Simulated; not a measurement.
Ti2Ag: equation of state with r2SCAN

Crystal: Ti2Ag.

```
CELL_PARAMETERS angstrom
-1.47266 1.47266 5.91196
1.47266 -1.47266 5.91196
1.47266 1.47266 -5.91196
ATOMIC_POSITIONS crystal
Ag 0.00000 0.00000 0.00000
Ti 0.67151 0.67151 0.00000
Ti 0.32849 0.32849 0.00000
```

The cell comes from a database or a generator and needn't be the stable form of this composition.

```json
{
  "Program": "unnamed code",
  "Task": "equation of state",
  "Functional": "r2SCAN",
  "Potentials or basis": "built-in PAW",
  "Cutoff": "500 eV",
  "Density cutoff": "2000 eV",
  "k mesh": "13 × 13 × 13",
  "Occupations": "fermi-dirac, width 0.05 eV",
  "Spin": "no spin polarisation"
}
```

| Quantity | Value |
| --- | --- |
| Equilibrium volume | 17.08 Å³/atom |
| Bulk modulus at fixed shape and positions | 123 GPa |
| Pressure derivative of the bulk modulus | 4.2 |

Energy against volume, from the lowest point:
| volume (Å³/atom) | energy (meV/atom) |
| --- | --- |
| 16.070 | 25.76 |
| 16.412 | 10.93 |
| 16.753 | 2.55 |
| 17.095 | 0.00 |
| 17.437 | 2.69 |
| 17.779 | 10.11 |
| 18.121 | 21.78 |

All runs of the series together: 2 min on 2 threads of Arm Neoverse V2, on a shared host.

Caveat: the cell was scaled at fixed shape and fractional positions, which overstates the stiffness of a crystal with free parameters, most of all of layers and chains; the PAW data sets were made with another functional, which shifts forces and pressure a little.
